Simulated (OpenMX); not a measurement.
Crystal: BaMn2Sb2.

```
CELL_PARAMETERS angstrom
-2.26515 2.26515 6.47191
2.26515 -2.26515 6.47191
2.26515 2.26515 -6.47191
ATOMIC_POSITIONS crystal
Ba 0.00000 0.00000 0.00000
Sb 0.36377 0.36377 0.00000
Sb 0.63623 0.63623 0.00000
Mn 0.25000 0.75000 0.50000
Mn 0.75000 0.25000 0.50000
```

The cell is a database's computed one.

| Quantity | Value |
| --- | --- |
| Program | OpenMX 3.8.5 |
| Task | single point |
| Functional | PBE |
| Potentials or basis | OpenMX 2013 PBE set, Ba10.0-s3p2d2, Sb7.0-s3p2d2, Mn6.0-s3p2d2, grid cutoff 500 Ry |
| k mesh | 9 × 9 × 9 |
| Occupations | fermi-dirac, width 0.05 eV |
| Spin | collinear spin, ferromagnetic start |
| Starting moments | [0.0, 0.0, 0.0, 4.0, 4.0] μB |

On this cell: pressure 3.1 GPa; largest force 0.223 eV/Å; net moment 7.70 μB per cell; site moments Ba +0.05; Sb -0.12; Mn +3.95 μB; band gap on the k mesh none (metal or under the smearing width).

The same run follows on a disturbed copy (atoms moved at random, drawn with an rms of 0.05 Å):

```xyz
5
Lattice="-2.2652 2.2652 6.4719 2.2652 -2.2652 6.4719 2.2652 2.2652 -6.4719" Properties=species:S:1:pos:R:3 pbc="T T T"
Ba   -0.0329    0.0021   -0.0342
Sb   -0.0216   -0.0185    4.7698
Sb   -0.0108   -0.0335    8.2527
Mn    2.2711   -0.0138    3.1870
Mn   -0.0067    2.2596    3.2608
```

What does the disturbed cell give?

The energy (extrapolated to zero smearing) moves by +2.8 meV/atom; pressure 3.0 GPa; largest force 0.424 eV/Å; net moment 7.76 μB per cell; site moments Ba +0.04; Sb -0.12; Mn +3.97, +3.98 μB; band gap on the k mesh none (metal or under the smearing width).

Forces in eV/Å, atoms in the order of the input:
```
Ba   0.050 -0.072  0.120
Sb   0.096  0.091 -0.166
Sb   0.013  0.181 -0.383
Mn  -0.065 -0.184  0.306
Mn  -0.041 -0.017  0.171
```

The forces don't sum to zero, so they hold noise of the program's grid.

Caveats: the basis of atomic orbitals isn't converged, which shifts pressures, moduli and gaps; only a ferromagnetic start was run, and an antiferromagnetic order may lie lower in energy.

Timing: of two timed runs behind this (PBE single point; inputs of 5 atoms), the shorter took 14 min of wall time and the longer 17 min, on one thread of Arm Neoverse V1. Launch command: `openmx BaMn2Sb2.dat -nt 1 > BaMn2Sb2.std`. The hosts were shared with other jobs.
